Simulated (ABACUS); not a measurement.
Crystal: SnP.

```
CELL_PARAMETERS angstrom
-1.92034 1.92034 3.03504
1.92034 -1.92034 3.03504
1.92034 1.92034 -3.03504
ATOMIC_POSITIONS crystal
Sn 0.00061 0.00061 0.00000
P 0.57139 0.57139 0.00000
```

The cell comes from a database or a generator and needn't be the stable form of this composition.

* Program: ABACUS 3.10.1
* Task: single point
* Functional: PBE
* Potentials or basis: PseudoDojo NC SR 0.4.1 PBE standard
* Cutoff: 1361 eV
* Density cutoff: 5442 eV
* Basis: DZP LCAO (the cutoffs set its grid)
* k mesh: 10 × 10 × 10
* Occupations: fermi-dirac, width 0.05 eV
* Spin: no spin polarisation

On this cell: pressure 2.7 GPa; largest force 0.218 eV/Å; band gap on the k mesh none (metal or under the smearing width).

The same run follows on a disturbed copy (atoms moved at random, drawn with an rms of 0.05 Å):

```
CELL_PARAMETERS angstrom
-1.92034 1.92034 3.03504
1.92034 -1.92034 3.03504
1.92034 1.92034 -3.03504
ATOMIC_POSITIONS crystal
Sn 0.98852 0.01258 0.00128
P 0.57752 0.56686 0.99011
```

**Question.** What changes?

**Answer.** The energy (extrapolated to zero smearing) moves by +16.6 meV/atom; pressure 3.4 GPa; largest force 0.623 eV/Å; band gap on the k mesh none (metal or under the smearing width).

Forces in eV/Å, atoms in the order of the input:
```
Sn  -0.351  0.188  0.479
P    0.351 -0.188 -0.479
```

Stress tensor (GPa, compression positive):
```
 2.94 -0.59 -0.18
-0.59  2.96  0.08
-0.18  0.08  4.41
```

Caveats: the atomic orbitals were generated for these runs and aren't a published set; the basis of atomic orbitals isn't converged, which shifts pressures, moduli and gaps.

Of two timed runs behind this (PBE single point; inputs of 2 atoms), the shorter took 4.7 s of wall time and the longer 8.6 s, on 4 MPI ranks of Intel Xeon Platinum 8581C (Emerald Rapids). Launch command: `OMP_NUM_THREADS=1 mpirun -np 4 abacus > log`. The hosts were shared, so the times are rough.
